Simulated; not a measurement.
What moves the pressure of AgI?

```yaml
crystal:
  lattice:
    - [0.00000, 3.03350, 3.03350]
    - [3.03350, 0.00000, 3.03350]
    - [3.03350, 3.03350, 0.00000]
  atoms:
    - { symbol: Ag, position: [0.00000, 0.00000, 0.00000] }
    - { symbol: I, position: [0.50000, 0.50000, 0.50000] }
```

Atoms are numbered in the order listed.

The cell is COD entry 1509386, as deposited and not checked against the literature; nothing was relaxed.

The calculation used DFT, PBE, all-electron LAPW, scalar-relativistic.

Settings: a Γ-centred 8×8×8 k mesh, Fermi–Dirac smearing of 0.02 eV, basis error target 0.25 meV/atom, no spin polarisation.

Spin–orbit coupling is off unless a change turns it on.

In this reference run the pressure is 1.8 GPa (positive in compression). Each change below is made alone, on the same k mesh, with fractional coordinates held unless an atom is moved; x, y and z are the Cartesian axes.

(1) One change shifts the pressure by -1.2 GPa. Which?
A. volume scaled by 0.99
B. equal xy, yz and zx engineering shear strains of +1 %
C. volume scaled by 1.03
D. volume scaled by 0.98
E. functional pbesol
F. volume scaled by 0.97

Answers

(1) C. The others give: volume scaled by 0.97, +1.4 GPa; equal xy, yz and zx engineering shear strains of +1 %, 0.0 GPa; volume scaled by 0.98, +0.9 GPa; functional pbesol, -3.5 GPa; volume scaled by 0.99, +0.5 GPa.

Cost: 7 timed runs behind this (inputs of 2 atoms) took 9.2 to 28 s of wall time each (median 13 s), on one thread of Intel Xeon Platinum 8259CL (Skylake/Cascade Lake) or Intel Xeon Platinum 8488C (Sapphire Rapids), where recorded. Launch command of the longest: `dft run input.yaml --threads 1 --pin off --max-ram 3072MiB --backend cpu --events-out ev --progress --plain --runs-dir out`. Some hosts were shared with other jobs. The program was a development build.
